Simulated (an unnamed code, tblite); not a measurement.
## A script for BaCuSF (GFN2-xTB)

These are simulated results from tblite 0.8.0, not measurements. The cell began as a database structure and was relaxed with r2SCAN in plane waves (unnamed code). It may be hypothetical. All runs are without spin polarisation.

Space group P4/nmm (No. 129), tetragonal; a = 4.092 Å, c = 9.070 Å in the conventional setting, 18.99 Å³ an atom. Ba is surrounded by 4 F at 2.61 Å and 4 S at 3.31 Å; Cu is surrounded by 4 S at 2.42 Å; S is surrounded by 4 Cu at 2.42 Å and 4 Ba at 3.31 Å; F is surrounded by 4 Ba at 2.61 Å.

tblite solves periodic systems at the zone centre alone, so the script builds a cluster of 2×2×1 conventional cells (32 atoms), which folds in a coarse mesh of k points.

Input script:

```python
import json
from ase import Atoms
from ase.build import make_supercell
from ase.units import Bohr, GPa, Hartree
from tblite.interface import Calculator

atoms = Atoms(['Ba', 'Ba', 'Cu', 'Cu', 'S', 'S', 'F', 'F'],
              cell=[[4.09218916, 0.0, 0.0], [0.0, 4.09218916, 0.0], [0.0, 0.0, 9.0702733]],
              scaled_positions=[[0.0, 0.5, 0.820926174], [0.5, 0.0, 0.179073826], [0.5, 0.5, 0.5], [0.0, 0.0, 0.5], [0.0, 0.5, 0.356727132], [0.5, 0.0, 0.643272868], [0.5, 0.5, 0.0], [0.0, 0.0, 0.0]],
              pbc=True)
cluster = make_supercell(atoms, [[2, 0, 0], [0, 2, 0], [0, 0, 1]])
calc = Calculator('GFN2-xTB', cluster.numbers, cluster.positions / Bohr, lattice=cluster.cell[:] / Bohr, periodic=cluster.pbc)
calc.set('temperature', 0.02 / Hartree)
calc.set('max-iter', 150)
res = calc.singlepoint()
levels = res.get('orbital-energies') * Hartree
nv = round(res.get('orbital-occupations').sum() / 2)
cells = len(cluster) // len(atoms)
out = {'energy_per_cell': res.get('energy') * Hartree / cells, 'homo': levels[nv - 1], 'lumo': levels[nv],
       'stress': (-res.get('virial') * Hartree / cluster.get_volume() / GPa).tolist(), 'charges': res.get('charges')[:len(atoms)].tolist(), 'electrons': 2 * nv / cells}
json.dump(out, open('results.json', 'w'))
for key, value in out.items():
    print(key, value)
```

Command: `python run.py`.

Output:

```
------------------------------------------------------------
  cycle        total energy    energy error   density error
------------------------------------------------------------
      1     -96.11740997392  -9.6189807E+01   4.8354266E-01
      2     -99.84843834436  -3.7310284E+00   2.0384631E-01
      3     -100.1477019736  -2.9926363E-01   9.1245386E-02
      4     -99.95081893097   1.9688304E-01   1.9542630E-01
      5     -100.0506327554  -9.9813824E-02   1.8205795E-01
      6     -100.1917814114  -1.4114866E-01   1.3492350E-01
      7     -99.98795033413   2.0383108E-01   2.3490715E-01
      8     -99.90567048925   8.2279845E-02   2.7048910E-01
      9     -99.86362981191   4.2040677E-02   2.8710777E-01
     10     -100.1834919412  -3.1986213E-01   1.3634473E-01
     11     -100.3930639409  -2.0957200E-01   4.5609151E-02
     12     -100.3936385009  -5.7456000E-04   4.3680662E-02
     13     -100.3933604322   2.7806872E-04   4.3975117E-02
     14     -100.3991809805  -5.8205483E-03   3.6642774E-02
     15     -100.3991349275   4.6053031E-05   3.9364969E-02
     16     -100.3992046475  -6.9719981E-05   3.9341415E-02
     17     -100.3980996832   1.1049643E-03   4.4455129E-02
     18     -100.3959060159   2.1936672E-03   5.0920917E-02
     19     -100.3922025478   3.7034682E-03   5.8723019E-02
     20     -100.3910802959   1.1222518E-03   5.8982753E-02
     21     -100.4030825404  -1.2002245E-02   2.9883783E-02
     22     -100.4046064425  -1.5239021E-03   2.2573345E-02
     23     -100.4046084057  -1.9631621E-06   2.2578587E-02
     24     -100.4053088744  -7.0046878E-04   1.7552757E-02
     25     -100.4053525532  -4.3678790E-05   1.7814137E-02
     26     -100.4053504910   2.0622345E-06   1.7823715E-02
     27     -100.4051454334   2.0505765E-04   1.8896053E-02
     28     -100.4053345052  -1.8907180E-04   1.7133188E-02
     29     -100.4054929465  -1.5844130E-04   1.6134593E-02
     30     -100.4054547249   3.8221559E-05   1.6231952E-02
     31     -100.4063497162  -8.9499127E-04   8.7574491E-03
     32     -100.4066115736  -2.6185745E-04   2.1799181E-03
     33     -100.4066904930  -7.8919336E-05   1.7424476E-03
     34     -100.4065988968   9.1596126E-05   2.4855307E-03
     35     -100.4066179732  -1.9076412E-05   2.3068787E-03
     36     -100.4065697151   4.8258113E-05   2.9580076E-03
     37     -100.4066029811  -3.3265996E-05   2.7023887E-03
     38     -100.4066876258  -8.4644713E-05   1.3535062E-03
     39     -100.4067078817  -2.0255884E-05   5.3873335E-04
     40     -100.4067085568  -6.7503321E-07   4.9309648E-04
     41     -100.4067109870  -2.4302226E-06   1.9035791E-04
     42     -100.4067110893  -1.0230039E-07   1.6360740E-04
     43     -100.4067110033   8.5983345E-08   1.7295592E-04
     44     -100.4067110458  -4.2481759E-08   1.4870525E-04
     45     -100.4067110118   3.3977557E-08   1.5988878E-04
     46     -100.4067110214  -9.6213313E-09   1.5549819E-04
     47     -100.4067066926   4.3288251E-06   6.1296704E-04
     48     -100.4067094715  -2.7788817E-06   4.5242630E-04
     49     -100.4067095028  -3.1294448E-08   4.4945563E-04
     50     -100.4067099552  -4.5240452E-07   4.2072508E-04
     51     -100.4067110476  -1.0923991E-06   2.9421233E-04
     52     -100.4067116610  -6.1340771E-07   1.2131516E-04
     53     -100.4067112345   4.2646938E-07   1.6647782E-04
     54     -100.4067113144  -7.9916930E-08   1.7600828E-04
     55     -100.4067117907  -4.7630643E-07   2.8911865E-05
     56     -100.4067117912  -4.3708326E-10   2.3494110E-05
     57     -100.4067117917  -5.2600058E-10   2.3192967E-05
     58     -100.4067117892   2.4549678E-09   2.8275124E-05
     59     -100.4067117950  -5.8063989E-09   2.3209890E-05
     60     -100.4067117895   5.5404428E-09   2.8849669E-05
     61     -100.4067117910  -1.5230910E-09   2.8218773E-05
     62     -100.4067117898   1.2069563E-09   2.9319302E-05
     63     -100.4067117950  -5.1424109E-09   2.5714627E-05
     64     -100.4067118008  -5.8376202E-09   2.5906189E-05
     65     -100.4067118001   6.7947781E-10   2.1703711E-05
     66     -100.4067118000   1.6508750E-10   2.2393148E-05
     67     -100.4067117873   1.2706877E-08   2.4494785E-05
     68     -100.4067117879  -6.8287420E-10   2.4661787E-05
     69     -100.4067117593   2.8662740E-08   5.1598486E-05
     70     -100.4067117726  -1.3305566E-08   5.9121951E-05
     71     -100.4067118039  -3.1304751E-08   2.2280541E-05
     72     -100.4067118045  -5.9337424E-10   8.1318518E-06
------------------------------------------------------------

energy_per_cell -683.0514485872553
homo -10.74586630735241
lumo -10.74585112886225
stress [[-5.65878202406904, -3.583437559803024e-05, -3.1763593496682607e-06], [-3.583437559790139e-05, -5.658782024956834, 3.1756565886298097e-06], [-3.1763593494659876e-06, 3.175656588435755e-06, -5.309604977381662]]
charges [0.6313651610025437, 0.6313688710421327, 0.2464940465790596, 0.2464657988583566, -0.5580328138536844, -0.5580325040660314, -0.31981142309773025, -0.31981203427947724]
electrons 52.0
```

The cycle table is in hartree for the whole cluster, and the lines after it are in eV (the energy for one cell). The printed stress is in GPa and positive in compression, and the pressure is its mean diagonal.

GFN2-xTB gives no gap at the points read. On the same cell, plane-wave PBE (unnamed code, 6×6×4 k points and the special points) gives a gap of 1.59 eV and r2SCAN a gap of 1.86 eV; on shared hosts these took about 22 and 45 core-seconds on the 8-atom cell. Spin-orbit coupling, left out in all these runs, can cut or reorder the gap by tenths of an eV, up to about 1 eV with Pb or Bi. This method closes a gap that PBE finds, a failure in kind.

The same script was run on cells scaled at fixed shape and fractional coordinates:

| volume (Å³/atom) | energy (meV/atom) | pressure (GPa, positive in compression) | gap (eV) |
| --- | --- | --- | --- |
| 16.71 | -81.0 | -6.68 | 0.08 |
| 17.85 | -38.6 | -5.41 | 0.01 |
| 18.99 | 0.0 | -5.54 | 0.00 |
| 20.13 | 42.5 | -6.47 | 0.00 |
| 21.26 | 90.7 | -7.17 | 0.00 |

The minimum lies beyond the smallest of these volumes.

xTB was fitted mostly to molecules, and a small cluster samples few k points, so gaps, pressures and kinks along a curve can be far from a solid's.

The runs are scalar-relativistic, without spin-orbit coupling.
